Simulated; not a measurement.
The system is InHg.

```
Hg In
1.0
     1.79600    1.03692    4.35733
    -1.79600    1.03692    4.35733
     0.00000   -2.07384    4.35733
Hg In
1 1
Direct
  0.00000 0.00000 0.00000
  0.50000 0.50000 0.50000
```

| Property | Result |
| --- | --- |
| Program | unnamed code |
| Task | single point |
| Functional | PBE |
| Potentials or basis | built-in PAW |
| Cutoff | 420 eV (not typed: the program's choice for these potentials) |
| k mesh | 9 × 9 × 9 |
| Occupations | fermi-dirac, width 0.05 eV |
| Spin | no spin polarisation |

On this cell: pressure 4.5 GPa; largest force under 0.003 eV/Å; band gap on the k mesh none (metal or under the smearing width).

The same run follows on a disturbed copy (atoms moved at random, drawn with an rms of 0.05 Å):

```
Hg In
1.0
     1.79600    1.03692    4.35733
    -1.79600    1.03692    4.35733
     0.00000   -2.07384    4.35733
Hg In
1 1
Direct
  0.01401 0.99673 0.98986
  0.50145 0.49550 0.49316
```

What changes?

The energy (extrapolated to zero smearing) moves by +2.9 meV/atom; pressure 4.5 GPa; largest force 0.238 eV/Å; band gap on the k mesh none (metal or under the smearing width).

Forces on the atoms (eV/Å):
```
Hg  -0.025 -0.027 -0.235
In   0.025  0.027  0.235
```

Stress tensor (GPa, compression positive):
```
 3.90 -0.03  0.02
-0.03  3.97  0.04
 0.02  0.04  5.74
```

Of two timed runs behind this (PBE single point; inputs of 2 atoms), the shorter took 2.4 s of wall time and the longer 16 s, on 2 threads of Arm Neoverse V1. Launch command: `dft run input.yaml --threads 2 --pin off --max-ram 5120MiB --backend cpu --events-out ev --progress --plain --runs-dir out`. The hosts were shared with other jobs. The program was a development build.
